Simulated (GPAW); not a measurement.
# MgB2 (P6/mmm) in GPAW: notebook

Aim: see how the results for MgB2 move with the level of theory and the settings. Levels: PBE+D4, revPBE+D3(BJ), revPBE+D4. Tasks: relaxation of cell and atoms.

Everything below comes from runs of GPAW 26.7.0. Logs are shortened: lines on timing, memory, paths and dates and some standing lists are left out, and cuts for length are marked. The log counts tension as positive stress, the text compression.

## (1) Starting point

Symmetry: P6/mmm, No. 191, hexagonal system. Conventional cell: a = 3.085 Å, b = 3.085 Å, c = 3.523 Å, α = 90.00°, β = 90.00°, γ = 120.00°. Mg (site symmetry 6/mmm) is surrounded by 12 B at 2.51 Å. B (site symmetry -6m2) is surrounded by 3 B at 1.78 Å.

## (2) Relaxation of cell and atoms, PBE+D4

Contents of run.py:

```python
from ase.calculators.mixing import SumCalculator
from ase.filters import FrechetCellFilter
from ase.io import read, write
from ase.optimize import BFGS
from dftd4.ase import DFTD4
from gpaw import GPAW, PW

atoms = read('POSCAR')

calc = GPAW(mode=PW(800),
            xc='PBE',
            kpts={'size': (10, 10, 8), 'gamma': True},
            occupations={'name': 'fermi-dirac', 'width': 0.05},
            nbands=17,
            convergence={'density': 1e-05, 'forces': 0.0001},
            maxiter=150,
            txt='gpaw.txt')
atoms.calc = SumCalculator([calc, DFTD4(method='pbe')])
opt = BFGS(FrechetCellFilter(atoms), trajectory='relax.traj', logfile='-')
done = opt.run(fmax=0.05, steps=40)
calc.write('gs.gpw')
write('result.traj', atoms)
print('Converged:', done)
print('Cell:', atoms.cell.cellpar().round(4))
print('Volume:', round(atoms.get_volume(), 4))
print(atoms.get_scaled_positions().round(5))
```

Contents of POSCAR:

```
MgB2
1.0
    3.0850000000      0.0000000000      0.0000000000
   -1.5425000000      2.6716883707      0.0000000000
    0.0000000000      0.0000000000      3.5230000000
Mg B
1 2
Direct
    0.0000000000      0.0000000000      0.0000000000
    0.6666666667      0.3333333333      0.5000000000
    0.3333333333      0.6666666667      0.5000000000
```

Potentials or basis: GPAW PAW data sets (gpaw-data 1.2.1), pw.

Command:

```
$ OMP_NUM_THREADS=1 python run.py
```

gpaw.txt:

```text
__  _  _
 | _ |_)|_||  |
 |__||  | ||/\| - 26.7.0

Input parameters:
  mode=PW(ecut=800.0),
  convergence={'density': 1e-05, 'forces': 0.0001},
  kpts=MonkhorstPack(size=(10, 10, 8), gamma=True),
  maxiter=150,
  nbands=17,
  occupations=Occupations(name='fermi-dirac', width=0.05),
  xc=XC(name='PBE')

Diagonalizing LCAO Hamiltonian
Converting LCAO to pw mode

         B  B

       Mg

Atoms  # Å, Bohr magnetons
|   | symbol |         x |        y |        z |    initial magnetic moments |
|---|--------|-----------|----------|----------|-----------------------------|
| 0 |     Mg |  0.000000 | 0.000000 | 0.000000 | ( 0.0000,  0.0000,  0.0000) |
| 1 |      B |  1.542500 | 0.890563 | 1.761500 | ( 0.0000,  0.0000,  0.0000) |
| 2 |      B | -0.000000 | 1.781126 | 1.761500 | ( 0.0000,  0.0000,  0.0000) |

Unit cell  # Å
| periodic |         x |        y |        z |  lengths |     angles |
|----------|-----------|----------|----------|----------|------------|
|      yes |  3.085000 | 0.000000 | 0.000000 | 3.085000 |  90.000000 |
|      yes | -1.542500 | 2.671688 | 0.000000 | 3.085000 |  90.000000 |
|      yes |  0.000000 | 0.000000 | 3.523000 | 3.523000 | 120.000000 |

Number of symmetries: 24
Symmetry operations  # r_c * U_cc + t_c -> r_c
|    | kind |            matrix            |
|----|------|------------------------------|
|  0 |  σ   |  1, 1, 0,  0,-1, 0,  0, 0, 1 |
|  1 |  C2  |  1, 1, 0,  0,-1, 0,  0, 0,-1 |
|  2 |  C6  |  1, 1, 0, -1, 0, 0,  0, 0, 1 |
|  3 |  S6  |  1, 1, 0, -1, 0, 0,  0, 0,-1 |
|  4 |  E   |  1, 0, 0,  0, 1, 0,  0, 0, 1 |
|  5 |  σ   |  1, 0, 0,  0, 1, 0,  0, 0,-1 |
|  6 |  σ   |  1, 0, 0, -1,-1, 0,  0, 0, 1 |
|  7 |  C2  |  1, 0, 0, -1,-1, 0,  0, 0,-1 |
|  8 |  σ   |  0, 1, 0,  1, 0, 0,  0, 0, 1 |
|  9 |  C2  |  0, 1, 0,  1, 0, 0,  0, 0,-1 |
| 10 |  C3  |  0, 1, 0, -1,-1, 0,  0, 0, 1 |
| 11 |  S3  |  0, 1, 0, -1,-1, 0,  0, 0,-1 |
| 12 |  C6  |  0,-1, 0,  1, 1, 0,  0, 0, 1 |
| 13 |  S6  |  0,-1, 0,  1, 1, 0,  0, 0,-1 |
| 14 |  σ   |  0,-1, 0, -1, 0, 0,  0, 0, 1 |
| 15 |  C2  |  0,-1, 0, -1, 0, 0,  0, 0,-1 |
| 16 |  σ   | -1, 0, 0,  1, 1, 0,  0, 0, 1 |
| 17 |  C2  | -1, 0, 0,  1, 1, 0,  0, 0,-1 |
| 18 |  C2  | -1, 0, 0,  0,-1, 0,  0, 0, 1 |
| 19 |  i   | -1, 0, 0,  0,-1, 0,  0, 0,-1 |
| 20 |  C3  | -1,-1, 0,  1, 0, 0,  0, 0, 1 |
| 21 |  S3  | -1,-1, 0,  1, 0, 0,  0, 0,-1 |
| 22 |  σ   | -1,-1, 0,  0, 1, 0,  0, 0, 1 |
| 23 |  C2  | -1,-1, 0,  0, 1, 0,  0, 0,-1 |
[... 166 lines left out ...]
| band index |      eig [eV] | occ [0-2] |
|------------|---------------|-----------|
|          0 |       -68.091 |     2.000 |
|          1 |       -34.864 |     2.000 |
|          2 |       -34.864 |     2.000 |
|          3 |       -34.848 |     2.000 |
|          4 |        -5.196 |     2.000 |
|          5 |         4.280 |     2.000 |
|          6 |         7.576 |     0.003 |
|          7 |         7.576 |     0.003 |
|          8 |         8.866 |     0.000 |
|          9 |        13.515 |     0.000 |
|         10 |        13.515 |     0.000 |
|         11 |        15.280 |     0.000 |
|         12 |        17.141 |     0.000 |
|         13 |        19.902 |     0.000 |
|        ... |               |           |
|         16 |        26.287 |     0.000 |

No gap
No difference between direct/indirect transitions

Stress tensor  # eV/Ang^3
|         x |         y |        z |
|-----------|-----------|----------|
|  0.007174 | -0.000000 | 0.000000 |
| -0.000000 |  0.007174 | 0.000000 |
|  0.000000 |  0.000000 | 0.007507 |

Forces  # eV/Ang
|       x |        y |       z |
|---------|----------|---------|
| 0.00000 |  0.00000 | 0.00000 |  # Mg   0
| 0.00000 |  0.00000 | 0.00000 |  # B    1
| 0.00000 | -0.00000 | 0.00000 |  # B    2

Diagonalizing LCAO Hamiltonian
Converting LCAO to pw mode

         B  B

       Mg

Atoms  # Å, Bohr magnetons
|   | symbol |         x |        y |        z |    initial magnetic moments |
|---|--------|-----------|----------|----------|-----------------------------|
| 0 |     Mg | -0.000000 | 0.000000 | 0.000000 | ( 0.0000,  0.0000,  0.0000) |
| 1 |      B |  1.540375 | 0.889336 | 1.758581 | ( 0.0000,  0.0000,  0.0000) |
| 2 |      B |  0.000000 | 1.778672 | 1.758581 | ( 0.0000,  0.0000,  0.0000) |

Unit cell  # Å
| periodic |         x |        y |        z |  lengths |     angles |
|----------|-----------|----------|----------|----------|------------|
|      yes |  3.080750 | 0.000000 | 0.000000 | 3.080750 |  90.000000 |
|      yes | -1.540375 | 2.668008 | 0.000000 | 3.080750 |  90.000000 |
|      yes |  0.000000 | 0.000000 | 3.517162 | 3.517162 | 119.999992 |

Number of symmetries: 8
Symmetry operations  # r_c * U_cc + t_c -> r_c
|   | kind |            matrix            |
|---|------|------------------------------|
| 0 |  E   |  1, 0, 0,  0, 1, 0,  0, 0, 1 |
| 1 |  σ   |  1, 0, 0,  0, 1, 0,  0, 0,-1 |
| 2 |  σ   |  0, 1, 0,  1, 0, 0,  0, 0, 1 |
| 3 |  C2  |  0, 1, 0,  1, 0, 0,  0, 0,-1 |
| 4 |  σ   |  0,-1, 0, -1, 0, 0,  0, 0, 1 |
| 5 |  C2  |  0,-1, 0, -1, 0, 0,  0, 0,-1 |
| 6 |  C2  | -1, 0, 0,  0,-1, 0,  0, 0, 1 |
| 7 |  i   | -1, 0, 0,  0,-1, 0,  0, 0,-1 |

BZ-sampling:
  Number of BZ points: 800
  Number of IBZ points: 155
[... 162 lines left out ...]
| band index |      eig [eV] | occ [0-2] |
|------------|---------------|-----------|
|          0 |       -68.039 |     2.000 |
|          1 |       -34.812 |     2.000 |
|          2 |       -34.812 |     2.000 |
|          3 |       -34.796 |     2.000 |
|          4 |        -5.182 |     2.000 |
|          5 |         4.313 |     2.000 |
|          6 |         7.617 |     0.003 |
|          7 |         7.617 |     0.003 |
|          8 |         8.922 |     0.000 |
|          9 |        13.571 |     0.000 |
|         10 |        13.571 |     0.000 |
|         11 |        15.363 |     0.000 |
|         12 |        17.218 |     0.000 |
|         13 |        19.986 |     0.000 |
|        ... |               |           |
|         16 |        26.404 |     0.000 |

No gap
No difference between direct/indirect transitions

Stress tensor  # eV/Ang^3
|        x |        y |        z |
|----------|----------|----------|
| 0.002707 | 0.000000 | 0.000000 |
| 0.000000 | 0.002707 | 0.000000 |
| 0.000000 | 0.000000 | 0.004243 |

Forces  # eV/Ang
|        x |        y |       z |
|----------|----------|---------|
|  0.00000 | -0.00000 | 0.00000 |  # Mg   0
|  0.00001 | -0.00001 | 0.00000 |  # B    1
| -0.00001 |  0.00001 | 0.00000 |  # B    2

Interpolating wave functions to new cell

         B  B

       Mg

Atoms  # Å, Bohr magnetons
|   | symbol |         x |        y |         z |    initial magnetic moments |
|---|--------|-----------|----------|-----------|-----------------------------|
| 0 |     Mg |  0.000000 | 0.000000 | -0.000000 | ( 0.0000,  0.0000,  0.0000) |
| 1 |      B |  1.525398 | 0.880688 |  1.736625 | ( 0.0000,  0.0000,  0.0000) |
| 2 |      B | -0.000000 | 1.761378 |  1.736625 | ( 0.0000,  0.0000,  0.0000) |

Unit cell  # Å
| periodic |         x |         y |         z |  lengths |     angles |
|----------|-----------|-----------|-----------|----------|------------|
|      yes |  3.050792 |  0.000002 | -0.000000 | 3.050792 |  90.000000 |
|      yes | -1.525395 |  2.642065 |  0.000000 | 3.050792 |  90.000000 |
|      yes | -0.000000 | -0.000000 |  3.473250 | 3.473250 | 119.999937 |

Number of symmetries: 8
Symmetry operations  # r_c * U_cc + t_c -> r_c
|   | kind |            matrix            |
|---|------|------------------------------|
| 0 |  E   |  1, 0, 0,  0, 1, 0,  0, 0, 1 |
| 1 |  σ   |  1, 0, 0,  0, 1, 0,  0, 0,-1 |
| 2 |  σ   |  0, 1, 0,  1, 0, 0,  0, 0, 1 |
| 3 |  C2  |  0, 1, 0,  1, 0, 0,  0, 0,-1 |
| 4 |  σ   |  0,-1, 0, -1, 0, 0,  0, 0, 1 |
| 5 |  C2  |  0,-1, 0, -1, 0, 0,  0, 0,-1 |
| 6 |  C2  | -1, 0, 0,  0,-1, 0,  0, 0, 1 |
| 7 |  i   | -1, 0, 0,  0,-1, 0,  0, 0,-1 |

BZ-sampling:
  Number of BZ points: 800
  Number of IBZ points: 155
[... 189 lines left out ...]
Forces  # eV/Ang
|        x |        y |       z |
|----------|----------|---------|
|  0.00000 |  0.00000 | 0.00000 |  # Mg   0
|  0.00000 | -0.00000 | 0.00000 |  # B    1
| -0.00000 |  0.00000 | 0.00000 |  # B    2

Interpolating wave functions to new cell

         B  B

       Mg

Atoms  # Å, Bohr magnetons
|   | symbol |         x |        y |         z |    initial magnetic moments |
|---|--------|-----------|----------|-----------|-----------------------------|
| 0 |     Mg |  0.000000 | 0.000000 | -0.000000 | ( 0.0000,  0.0000,  0.0000) |
| 1 |      B |  1.526028 | 0.881052 |  1.736211 | ( 0.0000,  0.0000,  0.0000) |
| 2 |      B | -0.000000 | 1.762105 |  1.736211 | ( 0.0000,  0.0000,  0.0000) |

Unit cell  # Å
| periodic |         x |         y |         z |  lengths |     angles |
|----------|-----------|-----------|-----------|----------|------------|
|      yes |  3.052052 |  0.000002 | -0.000000 | 3.052052 |  90.000000 |
|      yes | -1.526024 |  2.643155 | -0.000000 | 3.052052 |  90.000000 |
|      yes | -0.000000 | -0.000000 |  3.472422 | 3.472422 | 119.999934 |

Number of symmetries: 8
Symmetry operations  # r_c * U_cc + t_c -> r_c
|   | kind |            matrix            |
|---|------|------------------------------|
| 0 |  E   |  1, 0, 0,  0, 1, 0,  0, 0, 1 |
| 1 |  σ   |  1, 0, 0,  0, 1, 0,  0, 0,-1 |
| 2 |  σ   |  0, 1, 0,  1, 0, 0,  0, 0, 1 |
| 3 |  C2  |  0, 1, 0,  1, 0, 0,  0, 0,-1 |
| 4 |  σ   |  0,-1, 0, -1, 0, 0,  0, 0, 1 |
| 5 |  C2  |  0,-1, 0, -1, 0, 0,  0, 0,-1 |
| 6 |  C2  | -1, 0, 0,  0,-1, 0,  0, 0, 1 |
| 7 |  i   | -1, 0, 0,  0,-1, 0,  0, 0,-1 |

BZ-sampling:
  Number of BZ points: 800
  Number of IBZ points: 155
[... 196 lines left out ...]
         B  B

       Mg

Atoms  # Å, Bohr magnetons
|   | symbol |         x |        y |        z |    initial magnetic moments |
|---|--------|-----------|----------|----------|-----------------------------|
| 0 |     Mg |  0.000000 | 0.000000 | 0.000000 | ( 0.0000,  0.0000,  0.0000) |
| 1 |      B |  1.530294 | 0.883515 | 1.728049 | ( 0.0000,  0.0000,  0.0000) |
| 2 |      B | -0.000000 | 1.767031 | 1.728049 | ( 0.0000,  0.0000,  0.0000) |

Unit cell  # Å
| periodic |         x |        y |         z |  lengths |     angles |
|----------|-----------|----------|-----------|----------|------------|
|      yes |  3.060583 | 0.000003 | -0.000000 | 3.060583 |  90.000000 |
|      yes | -1.530289 | 2.650544 | -0.000000 | 3.060583 |  90.000000 |
|      yes | -0.000000 | 0.000000 |  3.456098 | 3.456098 | 119.999892 |

Number of symmetries: 8
Symmetry operations  # r_c * U_cc + t_c -> r_c
|   | kind |            matrix            |
|---|------|------------------------------|
| 0 |  E   |  1, 0, 0,  0, 1, 0,  0, 0, 1 |
| 1 |  σ   |  1, 0, 0,  0, 1, 0,  0, 0,-1 |
| 2 |  σ   |  0, 1, 0,  1, 0, 0,  0, 0, 1 |
| 3 |  C2  |  0, 1, 0,  1, 0, 0,  0, 0,-1 |
| 4 |  σ   |  0,-1, 0, -1, 0, 0,  0, 0, 1 |
| 5 |  C2  |  0,-1, 0, -1, 0, 0,  0, 0,-1 |
| 6 |  C2  | -1, 0, 0,  0,-1, 0,  0, 0, 1 |
| 7 |  i   | -1, 0, 0,  0,-1, 0,  0, 0,-1 |

BZ-sampling:
  Number of BZ points: 800
  Number of IBZ points: 155
[... 182 lines left out ...]
Stress tensor  # eV/Ang^3
|         x |         y |         z |
|-----------|-----------|-----------|
| -0.023209 |  0.000002 |  0.000000 |
|  0.000002 | -0.023207 | -0.000000 |
|  0.000000 | -0.000000 | -0.027242 |

Forces  # eV/Ang
|        x |        y |       z |
|----------|----------|---------|
|  0.00000 |  0.00000 | 0.00000 |  # Mg   0
| -0.00001 |  0.00000 | 0.00000 |  # B    1
|  0.00001 | -0.00000 | 0.00000 |  # B    2

# Writing to gs.gpw (mode='')
```

Run time: 4 min. Hardware: 1 thread of Intel Xeon at 2.70GHz, shared host; peak memory 0.37 GiB.

Results:

```
Free energy                            : -16.0943 eV
Relaxed volume                         : 9.35 Å³/atom
Relaxed cell                           : a = 3.061 Å, b = 3.061 Å, c = 3.456 Å, α = 90.00°, β = 90.00°, γ = 120.00°
Space group after relaxing (to 0.05 Å) : P6/mmm (No. 191)
Energy gained by relaxing              : 5.7 meV/atom
Ionic steps                            : 5
Pressure after relaxing                : -0.3 GPa
Band gap on the k mesh                 : none (metal or under the smearing width)
Dispersion energy per atom             : -0.225 eV
```

Step by step:
| step | energy change (eV) | largest force (eV/Å) | pressure (GPa) | volume (Å³) |
| --- | --- | --- | --- | --- |
| 1 | 0.0000 | 0.0000 | -5.12 | 29.04 |
| 2 | -0.0037 | 0.0000 | -4.50 | 28.91 |
| 3 | -0.0155 | 0.0000 | 0.26 | 28.00 |
| 4 | -0.0157 | 0.0000 | 0.13 | 28.01 |
| 5 | -0.0172 | 0.0000 | -0.33 | 28.04 |

Final structure:
```
Mg B
1.0
     3.06058    0.00000    0.00000
    -1.53029    2.65054    0.00000
     0.00000    0.00000    3.45610
Mg B
1 2
Direct
  0.00000 0.00000 0.00000
  0.66667 0.33333 0.50000
  0.33333 0.66667 0.50000
```

Caveat: the real-space grid changes only in steps as the cell moves; pairwise dispersion overbinds metals, which lowers pressure and volume.

[end of part 1 of 2]
